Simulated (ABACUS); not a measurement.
MoP:

```
Mo P
1.0
     3.22300    0.00000    0.00000
    -1.61150    2.79120    0.00000
     0.00000    0.00000    3.19100
Mo P
1 1
Cartesian
  0.0000 0.0000 0.0000
  0.0000 1.8608 1.5955
```

- Program: ABACUS 3.10.1
- Task: single point
- Functional: PBE
- Potentials or basis: PseudoDojo NC SR 0.4.1 PBE standard
- Cutoff: 1361 eV
- Density cutoff: 5442 eV
- Basis: DZP LCAO (the cutoffs set its grid)
- k mesh: 10 × 10 × 8
- Occupations: fermi-dirac, width 0.05 eV
- Spin: no spin polarisation

On this cell: pressure 4.4 GPa; largest force under 0.003 eV/Å; band gap on the k mesh none (metal or under the smearing width).

The same run follows on a disturbed copy (atoms moved at random, drawn with an rms of 0.05 Å):

```
CELL_PARAMETERS angstrom
3.22300 0.00000 0.00000
-1.61150 2.79120 0.00000
0.00000 0.00000 3.19100
ATOMIC_POSITIONS crystal
Mo 0.99571 0.00610 0.00142
P 0.32258 0.67395 0.49012
```

What changes?

The energy (extrapolated to zero smearing) moves by +6.8 meV/atom; pressure 4.6 GPa; largest force 0.636 eV/Å; band gap on the k mesh none (metal or under the smearing width).

Forces in eV/Å, atoms in the order of the input:
```
Mo  -0.344  0.055 -0.532
P    0.344 -0.055  0.532
```

Stress tensor (GPa, compression positive):
```
 4.74 -1.05  0.23
-1.05  4.44 -0.04
 0.23 -0.04  4.74
```

Caveats: the atomic orbitals were generated for these runs and aren't a published set; the basis of atomic orbitals isn't converged, which shifts pressures, moduli and gaps.

Run times: of two timed runs behind this (PBE single point; inputs of 2 atoms), the shorter needed 5.1 s of wall time and the longer 12 s, on 4 MPI ranks of AMD EPYC 7B13 (Zen 3). Launch command: `OMP_NUM_THREADS=1 mpirun -np 4 abacus > log`. The hosts were shared, so the times are rough.
